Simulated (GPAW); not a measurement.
The system is BaZrO3.

```xyz
5
Lattice="4.1913 0.0000 0.0000 0.0000 4.1913 0.0000 0.0000 0.0000 4.1913" Properties=species:S:1:pos:R:3 pbc="T T T"
Ba    0.0000    0.0000    0.0000
Zr    2.0957    2.0957    2.0957
O     2.0957    2.0957    0.0000
O     2.0957    0.0000    2.0957
O     0.0000    2.0957    2.0957
```

Program: GPAW 26.7.0. Alike in all runs: level PBE; potentials or basis GPAW PAW data sets (gpaw-data 1.2.1), pw; no spin polarisation; cell as given. Hardware: 1 thread of Arm Neoverse V2, on a shared host.

Task: Order these runs on this cell by their wall time, lowest first.
A. task band structure; k mesh 6 × 6 × 6; cutoff (eV) 800; smearing fermi-dirac 0.05 eV; maxiter 150
B. task dielectric tensor; k mesh 5 × 5 × 5; cutoff (eV) 600; smearing fermi-dirac 0.001 eV; response ecut 80 eV; maxiter 150; response k mesh 12 × 12 × 12; response bands 60; kernels ["RPA", "LR0.3", "ALDA"]
C. task single point; k mesh 5 × 5 × 5; cutoff (eV) 600; smearing fermi-dirac 0.05 eV; maxiter 120

Result: C (17 s), A (140 s), B (580 s).

Caveats: the long-wavelength limit can be off by several per cent where d states take part (some runs).
